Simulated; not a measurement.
Crystal: KRuN.

```
Ru K N
1.0
     2.84110   -1.64553    0.00000
     2.84110    1.64553    0.00000
    -1.89152    0.00000    5.60289
Ru K N
1 1 1
Direct
  0.42294 0.42294 0.54549
  0.92771 0.92771 0.05918
  0.73135 0.73135 0.46833
```

The cell comes from a database or a generator and needn't be the stable form of this composition.

Program: an electronic-structure code. Alike in all runs: task projected density of states; potentials or basis built-in PAW; no spin polarisation; cell as given; k mesh 5 × 5 × 3; smearing fermi-dirac 0.05 eV; the mesh is coarse, so values aren't converged. Hardware: 2 threads of Arm Neoverse V1, on a shared host.

Task: Order these runs on this cell by their wall time, lowest first.
A. level RPBE; cutoff (eV) 420
B. level r2SCAN; cutoff (eV) 500
C. level r2SCAN0; cutoff (eV) 500

Result: A (5.6 s), B (13 s), C (52 s).

Caveats: all runs use coarse meshes; odd divisions of the mesh miss points on the zone boundary, where band edges often lie, so the gap on the mesh can be too wide; the density of states is complete only up to the lowest level of the last band computed.

Runs at the PBE level aren't shown here.
